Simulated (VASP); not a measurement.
A run of VASP 6.6.1:

INCAR

```
SYSTEM = Ta2C
PREC     = Accurate       ! precision mode
ENCUT    = 520            ! plane-wave cutoff, eV
EDIFF    = 1E-7           ! SCF threshold, eV
ISMEAR   = 0              ! smearing method
SIGMA    = 0.1            ! smearing width, eV
LREAL    = .FALSE.        ! projectors in reciprocal space
LASPH    = .TRUE.         ! aspherical terms in the spheres
NELM     = 120            ! most SCF steps
ALGO     = Normal         ! electronic algorithm
ISIF     = 3              ! what is computed and relaxed
LWAVE    = .FALSE.        ! write WAVECAR
LCHARG   = .FALSE.        ! write CHGCAR
GGA      = PE             ! functional
IBRION   = 2              ! ionic algorithm
NSW      = 60             ! ionic steps
EDIFFG   = -0.005         ! ionic threshold
POTIM    = 0.3            ! step
```

Contents of KPOINTS:

```
regular mesh
0
G
  13 13 7
  0 0 0
```

The input POSCAR:

```
Ta2C                                    
1.0
    3.1236449878      0.0000000000      0.0000000000
   -1.5618224939      2.7051559102      0.0000000000
    0.0000000000     -0.0000000000      4.9626406653
  Ta              C             
     2     1
Direct
     0.3333333300000021    0.6666666699999979    0.2528308407129184
     0.6666666699999979    0.3333333300000021    0.7471691592870816
     0.0000000000000000    0.0000000000000000    0.0000000000000000
```

Potentials or basis: VASP PAW PBE potentials, release 64 (Ta_pv, C).

Command:

```sh
$ cat potpaw_PBE.64/Ta_pv/POTCAR potpaw_PBE.64/C/POTCAR > POTCAR
$ mpirun -np 1 vasp_std > vasp.out
```

Hardware: 1 thread of Intel(R) Xeon(R) 6975P-C (Granite Rapids), on a shared host.

Task: Estimate the wall time of this run.

Result: It took 41 s on 1 thread of Intel(R) Xeon(R) 6975P-C (Granite Rapids), with other jobs on the host, peak memory 0.22 GiB. Counts: scf iterations 21, k points 126, ion steps 2.
